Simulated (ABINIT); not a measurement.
Input of an ABINIT 10.8.3 (patched build) run:

run.abi

```
# Pseudopotentials
pp_dirpath "./"
pseudos "Rh.GGA_PBE-JTH.xml, Ti.GGA_PBE-JTH.xml"

# Structure
acell 3*1.0 Angstrom
rprim
     3.1152020000     0.0000000000     0.0000000000
     0.0000000000     3.1152020000     0.0000000000
     0.0000000000     0.0000000000     3.1152020000
ntypat 2
znucl 45 22
natom 2
typat 1 2
xred
     0.0000000000     0.0000000000     0.0000000000
     0.5000000000     0.5000000000     0.5000000000

# Plane-wave basis
ecut 16.0
pawecutdg 32.0
pawxcdev 0

# k points
kptopt 1
ngkpt 9 9 9
nshiftk 1
shiftk 0.0 0.0 0.0

# Exchange and correlation
ixc 11

# Bands and occupations
nband 19
occopt 6
tsmear 0.1 eV

# SCF cycle
nstep 100
tolvrs 1.0e-9

# Output
iomode 3
prtwf 0
prtden 0
prteig 0
prtebands 0
enunit 1
```

Potentials or basis: JTH PAW PBE v2.0.

The run is started by

```console
$ abinit run.abi > log 2>&1
```

Q: Estimate the band gap on the k mesh.

A: None (metal or under the smearing width).

Q: What does it give for the pressure?

A: -0.9 GPa.

Time and hardware: the PBE single point behind this (2 atoms in its input) took 27 s (wall time) on one thread of Arm Neoverse V2. The host was shared with other jobs, which can slow a run.
